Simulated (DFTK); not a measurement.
# TiRu in DFTK: convergence with supersampling

The system is TiRu.

```
Ru Ti
1.0
     3.06700    0.00000    0.00000
     0.00000    3.06700    0.00000
     0.00000    0.00000    3.06700
Ru Ti
1 1
Direct
  0.00000 0.00000 0.00000
  0.50000 0.50000 0.50000
```

```yaml
Program: DFTK 0.8.2
Task: convergence study
Functional: PBEsol
Potentials_or_basis: dojo.nc.sr.pbesol.v0_4_1.standard.upf (PBEsol)
Cutoff: 1143 eV
k_mesh: 4 × 4 × 4
Occupations: fermi-dirac, width 0.05 eV
Spin: collinear spin, ferromagnetic start
Starting_moments: "[1.0, 1.0] μB"
```

These are the settings of the first run; the series varies supersampling, with any setting tied to it.

Hardware: 1 thread of Intel(R) Xeon(R) 6975P-C (Granite Rapids) (shared host).

| supersampling | energy less the tightest run, at zero smearing (meV/atom) | SCF cycles |
| --- | --- | --- |
| 1.2 | -0.03 | 16 |
| 1.4 | -0.01 | 16 |
| 1.6 | 0.00 | 16 |
| 1.8 | 0.00 | 15 |
| 2 | 0.00 | 16 |
| 2.5 | 0.00 | 16 |

Against the tightest run, the energy stays within 1 meV/atom from 1.2 on. The tightest run that finished is the yardstick and may itself not be fully converged.

Caveat, for the tightest run too: the k mesh is coarse (spacing up to 0.51 Å⁻¹), so the values aren't converged.

Time and hardware: 6 timed runs behind this needed 18 to 58 s of wall time each (median 27 s), on one thread of Intel Xeon 6975P-C (Granite Rapids). Launch command: `julia --threads=1 run.jl`. The machines were shared with other jobs, which can slow a run.
